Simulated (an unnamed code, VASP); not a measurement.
Two plane-wave programs on Ag

```
CELL_PARAMETERS angstrom
0.00000 1.93416 1.93416
1.93416 0.00000 1.93416
1.93416 1.93416 0.00000
ATOMIC_POSITIONS crystal
Ag 0.00000 0.00000 0.00000
```

Alike in both runs: task relaxation of cell and atoms; functional PBE; k mesh 8 × 8 × 8; occupations gaussian, width 0.1 eV; no spin polarisation.

|  | VASP | unnamed code |
| --- | --- | --- |
| version | VASP 6.6.1 | unnamed code |
| potentials or method | VASP PAW PBE potentials, release 64 (Ag) | scalar-relativistic, plane waves, PAW |
| plane-wave cutoff (eV) | 600 | 420 |
| valence electrons in the cell | 11 | 19 |

|  | VASP | unnamed code | unnamed code less VASP |
| --- | --- | --- | --- |
| gap on the k mesh at the Fermi level, each at its own relaxed structure (eV) | none | none | - |
| relaxed volume (Å³/atom) | 18.02 | 17.95 | -0.069 |
| relaxed cell length with the largest relative difference (Å) | 2.943 | 2.939 | -0.0038 |
| energy change over the relaxation (meV/atom) | -299 | -306 | -6.8 |

A gap of «none» marks a metal or a gap that the smearing closes. The two sets of potentials don't hold the same shells in valence.

Caveats: the volume moved by over 15 % (VASP).

Cost of the runs:

- unnamed code: 2.9 s of wall time on 1 thread of an Arm Neoverse V1, started by `dft run input.yaml --threads 1 --pin off --max-ram 2560MiB --backend cpu --events-out ev --progress --plain --runs-dir out`.

Each time is that of a single run on a shared host, so it is rough. The unnamed code's time covers its whole relaxation, of 5 steps. The unnamed code was a development build. These times show the scale of the cost.
